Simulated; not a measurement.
# CdS with a defect (As on an S site): a single-point run

Aim: the field gradients at the nuclei of CdS with a defect (As on an S site), from a sound single-point run.

Computed with an electronic-structure code (DFT, PBE, plane-wave PAW, default files, scalar-relativistic, unless a step's input says otherwise).

### Step 1. Starting point

Symmetry: P3m1, No. 156, trigonal system. Conventional cell: a = 8.300 Å, b = 8.300 Å, c = 13.474 Å, α = 90.00°, β = 90.00°, γ = 120.00°. Cd (site symmetry 3m) is surrounded by 1 As at 2.53 Å and 3 S at 2.54 Å. Around Cd (site symmetry 3m) lie 4 S at 2.53 to 2.54 Å. Cd (site symmetry m) has 4 S at 2.53 to 2.54 Å as nearest neighbours. Around Cd (site symmetry m) lie 3 S at 2.53 to 2.54 Å and 1 As at 2.54 Å. Only part of the 16 independent sites is listed.

The input asks for a charge of -6 e on the cell.

Coordinates:

```
CELL_PARAMETERS angstrom
8.30000 0.00000 0.00000
-4.15000 7.18801 0.00000
0.00000 0.00000 13.47400
ATOMIC_POSITIONS crystal
Cd 0.16667 0.33333 0.00000
Cd 0.16667 0.33333 0.50000
Cd 0.16667 0.83333 0.00000
Cd 0.16667 0.83333 0.50000
Cd 0.66667 0.33333 0.00000
Cd 0.66667 0.33333 0.50000
Cd 0.66667 0.83333 0.00000
Cd 0.66667 0.83333 0.50000
Cd 0.33333 0.16667 0.25000
Cd 0.33333 0.16667 0.75000
Cd 0.33333 0.66667 0.25000
Cd 0.33333 0.66667 0.75000
Cd 0.83333 0.16667 0.25000
Cd 0.83333 0.16667 0.75000
Cd 0.83333 0.66667 0.25000
Cd 0.83333 0.66667 0.75000
As 0.16667 0.33333 0.18750
S 0.16667 0.33333 0.68750
S 0.16667 0.83333 0.18750
S 0.16667 0.83333 0.68750
S 0.66667 0.33333 0.18750
S 0.66667 0.33333 0.68750
S 0.66667 0.83333 0.18750
S 0.66667 0.83333 0.68750
S 0.33333 0.16667 0.43750
S 0.33333 0.16667 0.93750
S 0.33333 0.66667 0.43750
S 0.33333 0.66667 0.93750
S 0.83333 0.16667 0.43750
S 0.83333 0.16667 0.93750
S 0.83333 0.66667 0.43750
S 0.83333 0.66667 0.93750
```

### Step 2. The calculation

input.yaml reads:

```yaml
crystal:
  lattice:
    - [8.3, 0.0, 0.0]
    - [-4.15, 7.1880108514, 0.0]
    - [0.0, 0.0, 13.474]
  atoms:
    - { symbol: Cd, position: [0.1666666666, 0.3333333334, 0.0] }
    - { symbol: Cd, position: [0.1666666666, 0.3333333334, 0.5] }
    - { symbol: Cd, position: [0.1666666666, 0.8333333334, 0.0] }
    - { symbol: Cd, position: [0.1666666666, 0.8333333334, 0.5] }
    - { symbol: Cd, position: [0.6666666666, 0.3333333334, 0.0] }
    - { symbol: Cd, position: [0.6666666666, 0.3333333334, 0.5] }
    - { symbol: Cd, position: [0.6666666666, 0.8333333334, 0.0] }
    - { symbol: Cd, position: [0.6666666666, 0.8333333334, 0.5] }
    - { symbol: Cd, position: [0.3333333334, 0.1666666666, 0.25] }
    - { symbol: Cd, position: [0.3333333334, 0.1666666666, 0.75] }
    - { symbol: Cd, position: [0.3333333334, 0.6666666666, 0.25] }
    - { symbol: Cd, position: [0.3333333334, 0.6666666666, 0.75] }
    - { symbol: Cd, position: [0.8333333334, 0.1666666666, 0.25] }
    - { symbol: Cd, position: [0.8333333334, 0.1666666666, 0.75] }
    - { symbol: Cd, position: [0.8333333334, 0.6666666666, 0.25] }
    - { symbol: Cd, position: [0.8333333334, 0.6666666666, 0.75] }
    - { symbol: As, position: [0.1666666666, 0.3333333334, 0.1875] }
    - { symbol: S, position: [0.1666666666, 0.3333333334, 0.6875] }
    - { symbol: S, position: [0.1666666666, 0.8333333334, 0.1875] }
    - { symbol: S, position: [0.1666666666, 0.8333333334, 0.6875] }
    - { symbol: S, position: [0.6666666666, 0.3333333334, 0.1875] }
    - { symbol: S, position: [0.6666666666, 0.3333333334, 0.6875] }
    - { symbol: S, position: [0.6666666666, 0.8333333334, 0.1875] }
    - { symbol: S, position: [0.6666666666, 0.8333333334, 0.6875] }
    - { symbol: S, position: [0.3333333334, 0.1666666666, 0.4375] }
    - { symbol: S, position: [0.3333333334, 0.1666666666, 0.9375] }
    - { symbol: S, position: [0.3333333334, 0.6666666666, 0.4375] }
    - { symbol: S, position: [0.3333333334, 0.6666666666, 0.9375] }
    - { symbol: S, position: [0.8333333334, 0.1666666666, 0.4375] }
    - { symbol: S, position: [0.8333333334, 0.1666666666, 0.9375] }
    - { symbol: S, position: [0.8333333334, 0.6666666666, 0.4375] }
    - { symbol: S, position: [0.8333333334, 0.6666666666, 0.9375] }
total_charge: -6
kpoints:
  mp_grid: { grid: [3, 3, 2] }
scf:
  occupations: { method: fermi_dirac, width: 0.01 }
  max_iter: 75
hamiltonian:
  xc: pbe
  pseudopotentials: { kind: paw }
output:
  forces: true
  stress: true
  populations: true
  efg:
    quadrupole_moments_barn: { As: 0.311, S: -0.0694 }
    contact_densities: true
```

Started as:

```bash
$ dft run input.yaml --threads 4 --pin off --max-ram 8192MiB --backend cpu --events-out ev --progress --plain --runs-dir out
```

Q: Will this input give a usable result? If not, why, and what should change?

This run ends as converged, with warnings (gradients without spin orbit). That alone doesn't make the input a sound one.

Look at the input: total_charge is -6. With this charge the calculation describes a differently charged system.

To check: set total_charge to -1.

Time and hardware: of two timed runs behind this (inputs of 32 atoms), the shorter needed 68 s of wall time and the longer 92 s, on 4 threads of Arm Neoverse V1. The hosts were shared, so the times are rough. The program was a development build.
